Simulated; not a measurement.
**GdNbO4: competing structures**

Computed with an electronic-structure code, DFT PBE, scalar-relativistic, plane waves, PAW. All cells share a 420 eV cutoff and Γ-centred k meshes spaced at most about 0.3 Å⁻¹ (about 0.25 or finer for metals, 2π included). Spin is collinear.

Energies over the elements count from the elements' standard structures at the same level (O₂ as a molecule), with no fitted energy shifts.

All energies are static (0 K, no zero-point motion). The comparison covers the computed candidates alone. Weakly bound directions are ill-defined at this level, which has no dispersion term (P6mm), and this can change margins and order among such cells. Kohn–Sham gaps at this level usually fall short of measured ones. The zero gap of P6mm may come from the functional, which often closes small gaps. The 4f shell of Gd is treated without a Hubbard U, which places its levels poorly. The magnetic state reached may not be the lowest.

Invented guesses and database cells were relaxed alike, and ends that match in structure, energy and magnetic state were merged. ΔE counts from the first row. Coordination counts O atoms around Gd and Nb (those within 1.25 times the shortest such distance or 1.15 times the sum of covalent radii, 1.27 where that leaves under three; a plus sign parts nearer from farther groups; the shortest distance is added where it exceeds 1.18 times the sum of covalent radii). The ends were matched against large subsets of the Crystallography Open Database and the Materials Project, so a missing match doesn't prove that a structure is unreported.

| # | reached from | type and space group | atoms | Å³/atom | coordination | ΔE (meV/atom) | gap on mesh (eV) | moments | in databases |
| --- | --- | --- | --- | --- | --- | --- | --- | --- | --- |
| 1 | a Materials Project cell | C2/c (No. 15) | 12 | 13.0 | Gd 8, Nb 4+2 | 0 | 3.23 | parallel, 6.8 μB | Materials Project |
| 2 | random cell | P-43m (No. 215) | 6 | 17.0 | Gd 4, Nb 4 | 236 | 3.24 | parallel, 6.8 μB | no match |
| 3 | LaAlCu4 type (Cmmm) | Cmmm (No. 65) | 6 | 11.7 | Gd 2+8, Nb 8 | 926 | 0.00 | parallel, 6.5 μB | no match |
| 4 | DyHoC4 type (P4/mmm) | P4/mmm (No. 123) | 6 | 10.3 | Gd 10, Nb 10 | 1100 | 0.00 | parallel, 6.8 μB, with smaller opposite ones on O | no match |
| 5 | random cell | F-43m (No. 216) | 6 | 18.9 | Gd 12 from 3.2 Å, Nb 4 | 1349 | 0.23 | parallel, 6.7 μB | no match |
| 6 | random cell | P6mm (No. 183) | 6 | 21.1 | Gd 1, Nb 1+6 | 2002 | 0.00 | parallel, 6.5 μB | no match |
| 7 | ZrAlCo4 type (F-43m) | F-43m (No. 216) | 6 | 11.5 | Gd 12, Nb 12 | 3178 | 0.00 | opposed, unequal moments (Gd +6.5, Nb -1.4, O -0.5 μB) | no match |

The lowest: Space group C2/c (No. 15), monoclinic, a = 7.233 Å, b = 11.241 Å, c = 5.175 Å, β = 132.1°. Gd has 8 O at 2.37–2.45 Å, 8 Nb at 3.62–3.93 Å, 4 Gd at 3.84–3.87 Å and 4 O at 3.91–3.95 Å; Nb is surrounded by 4 O at 1.86–1.92 Å, 2 O at 2.57 Å, 2 O at 3.08 Å, 2 Nb at 3.57 Å, 8 Gd at 3.62–3.93 Å and 2 O at 3.92 Å; around O on its first site lie 1 Nb at 1.92 Å and 2 Gd at 2.39–2.45 Å; O on its second site is surrounded by 1 Nb at 1.86 Å and 2 Gd at 2.37–2.44 Å. Its energy over the elements is −3.133 eV/atom. Whether it is stable depends on the other phases of the system, which aren't compared here. Materials Project cells can be hypothetical, and an observed structure of this formula, if there is one, may be missing.

```yaml
crystal:
  lattice:
    - [3.61641, -5.62043, 0.00000]
    - [3.61641, 5.62043, 0.00000]
    - [-3.46700, 0.00000, 3.84147]
  atoms:
    - { symbol: Gd, position: [0.12784, 0.87216, 0.25000] }
    - { symbol: Gd, position: [0.87216, 0.12784, 0.75000] }
    - { symbol: Nb, position: [0.60940, 0.39060, 0.25000] }
    - { symbol: Nb, position: [0.39060, 0.60940, 0.75000] }
    - { symbol: O, position: [0.28653, 0.21907, 0.80777] }
    - { symbol: O, position: [0.78093, 0.71347, 0.69223] }
    - { symbol: O, position: [0.71347, 0.78093, 0.19223] }
    - { symbol: O, position: [0.21907, 0.28653, 0.30777] }
    - { symbol: O, position: [0.86583, 0.44883, 0.15985] }
    - { symbol: O, position: [0.55117, 0.13417, 0.34015] }
    - { symbol: O, position: [0.13417, 0.55117, 0.84015] }
    - { symbol: O, position: [0.44883, 0.86583, 0.65985] }
```

The second: Space group P-43m (No. 215), cubic, a = 4.675 Å. Gd has 4 O at 2.19 Å; around Nb lie 4 O at 1.86 Å; O has 1 Nb at 1.86 Å and 1 Gd at 2.19 Å. Counting O atoms around Gd and Nb, the first has Gd 8, Nb 4+2 and the second has Gd 4, Nb 4. Shaken at random and relaxed again, row 1 came back. Shaken at random and relaxed again, row 2 came back. Cells without such a test can be saddle points.

```yaml
crystal:
  lattice:
    - [4.67505, 0.00000, 0.00000]
    - [0.00000, 4.67505, 0.00000]
    - [0.00000, 0.00000, 4.67505]
  atoms:
    - { symbol: Gd, position: [0.00000, 0.00000, 0.00000] }
    - { symbol: Nb, position: [0.50000, 0.50000, 0.50000] }
    - { symbol: O, position: [0.27077, 0.27077, 0.72923] }
    - { symbol: O, position: [0.72923, 0.72923, 0.72923] }
    - { symbol: O, position: [0.27077, 0.72923, 0.27077] }
    - { symbol: O, position: [0.72923, 0.27077, 0.27077] }
```

Some types were kept out of the candidates beforehand, so the set may lack a known form.
